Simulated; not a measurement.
Computed properties of ThSi2

```xyz
3
Lattice="4.1360 0.0000 0.0000 -2.0680 3.5819 0.0000 0.0000 0.0000 4.1260" Properties=species:S:1:pos:R:3 pbc="T T T"
Th    0.0000    0.0000    0.0000
Si    0.0000    2.3879    2.0630
Si    2.0680    1.1940    2.0630
```

Atoms are numbered in the order listed.

The cell is COD entry 2310354, as deposited and not checked against the literature; nothing was relaxed.

No spin–orbit coupling, which matters for the heavy atoms here.

Methods: DFT, PBE, all-electron LAPW, scalar-relativistic; DFT, PBE, PAW with the program's default frozen-core files, scalar-relativistic.

For LAPW: a Γ-centred 9×9×8 k mesh, Fermi–Dirac smearing of 0.08 eV, basis error target 0.5 meV/atom, no spin polarisation. PAW takes a cutoff of 420 eV at this cell. The runs share mesh, smearing and spin set-up. Values come from LAPW unless marked.

```
Pressure at this cell                                                                                                  : 0.62 GPa
Band gap                                                                                                               : none: bands cross the Fermi level, a metal
Stress xx, yy, zz (compression positive)                                                                               : 0.10, 0.10, 1.67 GPa
Density of states at the Fermi level (0.2 eV bin)                                                                      : 1.26 states/eV per cell
Löwdin charges (with 0.16 e of the cell spilling out of the atomic basis, so their sizes and signs hang on that basis) : Th1 0.13, Si2 0.01 e
Bader charges (from the PAW run)                                                                                       : Th1 +1.53, Si2 -0.77 e
Volume per atom                                                                                                        : 20.38 Å³
```

Time and hardware: of two timed runs behind this (inputs of 3 atoms), the shorter took 15 s of wall time and the longer 16 s, on one thread (processor not recorded). The program was a development build.
